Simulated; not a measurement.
Al₃Ru₂: how much site disorder can heat buy?

These are results of DFT PBE, scalar-relativistic, plane waves, PAW, not measurements.

Plane waves to 420 eV, a k mesh through Γ of 6×6×4 on the computed 20-atom cell and Gaussian smearing (0.10 eV); no spin polarisation.

The ordered crystal (I4/mmm, 13.81 Å³/atom, no gap on the mesh), relaxed at this level:

```xyz
5
Lattice="-1.5508 1.5508 7.1798 1.5508 -1.5508 7.1798 1.5508 1.5508 -7.1798" Properties=species:S:1:pos:R:3 pbc="T T T"
Al    0.0000    0.0000    0.0000
Al    0.0000    0.0000   11.5753
Al    0.0000    0.0000    2.7842
Ru    0.0000    0.0000    8.7017
Ru    0.0000    0.0000    5.6579
```

The crystal stands on its own mesh of 16×16×16. The changed cells were relaxed on coarser meshes and computed once more on meshes like the one named, which can leave forces up to 0.25 eV/Å.

In a supercell of 20 atoms, with 12 Al and 8 Ru sites, pairs of Al and Ru were exchanged at random and each cell relaxed without symmetry:

```json
{"pairs": "1", "E − E(crystal) (eV a cell)": "2.15", "per pair (eV)": "2.15", "gap on mesh (eV)": "0.00"}
```

**Question.** Estimate the equilibrium share of Ru on Al sites against temperature.

**Answer.** For dilute pairs, mass action gives x_A x_B = exp(−ΔE/k_BT) for the shares of wrong atoms on the two sublattices. Equal numbers of wrong atoms make x on the Al sites √(8/12) exp(−ΔE/2k_BT). With ΔE = 2.15 eV from the most dilute cell: 8e-10 at 600 K, 3e-6 at 1000 K, 2e-4 at 1500 K. One per cent is reached near 2830 K, if the crystal still stands there. One draw in a small cell holds the two wrong atoms close to each other and to their images, while the law wants them far apart, so ΔE is uncertain by tenths of an eV, in stiff covalent crystals by an eV or more; vibrations are left out. An element here has more than one kind of site, and the cost depends on the sites drawn.

Cost: 4 runs of about 22 core-minutes in all (earlier runs that led there not counted), on Arm Neoverse V2 (shared hosts).